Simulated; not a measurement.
## MgZn₂O₃: the gap against volume

MgZn₂O₃, P-3m1, a = 3.048 Å, c = 7.438 Å. The structure is a Materials Project entry; whether it is the stable form wasn't checked. The program: PBE, PAW, 420 eV, Γ-centred 12×12×4 mesh on 6 atoms, Gaussian smearing 0.02 eV; no spin polarisation. Shape and atoms are relaxed at each volume; x = ln(V/V0) with V0 = 9.973 Å³/atom. The gap is read at the mesh points alone.

```
      x gap y (eV)
-0.1278       2.479
-0.0943       2.276
-0.0619       2.086
-0.0305       1.908
 0.0000       1.743
 0.0296       1.588
 0.0583       1.443
 0.0953           ?
```

Task: Fit a straight line to the other rows, give the volume deformation potential of the gap and its pressure coefficient, and predict the missing gap. B0 = 159.4 GPa.

Result: Means x = -0.03237, y = 1.9319; Σ(Δx)² = 0.02693, ΣΔxΔy = -0.1499; the slope is their ratio. y = 1.7517 − 5.5658 x. The slope is the deformation potential a = dE_g/d ln V = -5.57 eV, and dE_g/dP = −a/B0 = 34.9 meV/GPa. With a term in x² added, the coefficient of x becomes -5.335, 4 % less, which shows how far this figure hangs on the form. At x = 0.0953 the fit asked for gives 1.221 eV. The run gave 1.261 eV, so the fit is 0.040 eV too low, 3.3 % of the span of the series, against an rms of 0.011 eV on the fitted rows. The row lies outside the fitted range. With a term in x² added, a fit to the same known rows predicts 1.265 eV, so most of the miss is curvature that the known rows already hold.

Semilocal functionals give gaps under the measured ones; where shallow d states of Zn, Cd, Cu or Ag mix into an O valence top, changes of the gap are off too.

Wall time of the runs with 6 atoms in the input, where recorded: PBE cell relaxation, 12 s on 4 threads of Arm Neoverse V2; PBE fixed-volume relaxation (7 runs), 19 to 25 s each on one thread (processor not recorded). This isn't a like-for-like benchmark. Some hosts were shared with other jobs. The program was a development build.
